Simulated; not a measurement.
(100) slab cut from the bulk of GeSe, Pnma (No. 62); the slab's formula is GeSe:

```
CELL_PARAMETERS angstrom
3.85438 0.00000 0.00000
0.00000 4.26733 0.00000
0.00000 0.00000 28.51204
ATOMIC_POSITIONS crystal
Ge 0.75000 0.89307 0.26305
Se 0.25000 0.49380 0.27242
Se 0.75000 0.99380 0.35190
Ge 0.25000 0.39307 0.36127
Ge 0.75000 0.60693 0.45089
Se 0.25000 0.00620 0.46026
Se 0.75000 0.50620 0.53974
Ge 0.25000 0.10693 0.54911
Ge 0.75000 0.89307 0.63873
Se 0.25000 0.49380 0.64810
Se 0.75000 0.99380 0.72758
Ge 0.25000 0.39307 0.73695
```

Computed with DFT PBEsol, scalar-relativistic, plane waves, PAW. Cutoff 420 eV; k points 9×8×1 on the computed 12-atom cell (Γ-centred); Gaussian smearing, width 0.05 eV; no spin polarisation. A dipole correction removes the field between periodic images along c.

**Question.** What forces act on the atoms?

**Answer.**
```tsv
atom	Fx (eV/Å)	Fy (eV/Å)	Fz (eV/Å)
Ge1	0.000	0.062	0.343
Se2	0.000	-0.041	-0.086
Se3	0.000	-0.033	-0.155
Ge4	0.000	0.024	-0.077
Ge5	0.000	0.008	-0.001
Se6	0.000	-0.019	0.005
Se7	0.000	-0.019	-0.005
Ge8	0.000	0.008	0.001
Ge9	0.000	0.024	0.077
Se10	0.000	-0.033	0.155
Se11	0.000	-0.041	0.086
Ge12	0.000	0.062	-0.343
```

Cost: 1 run of about 1.3 core-minutes, on Intel Xeon 6975P-C (Granite Rapids) (shared hosts).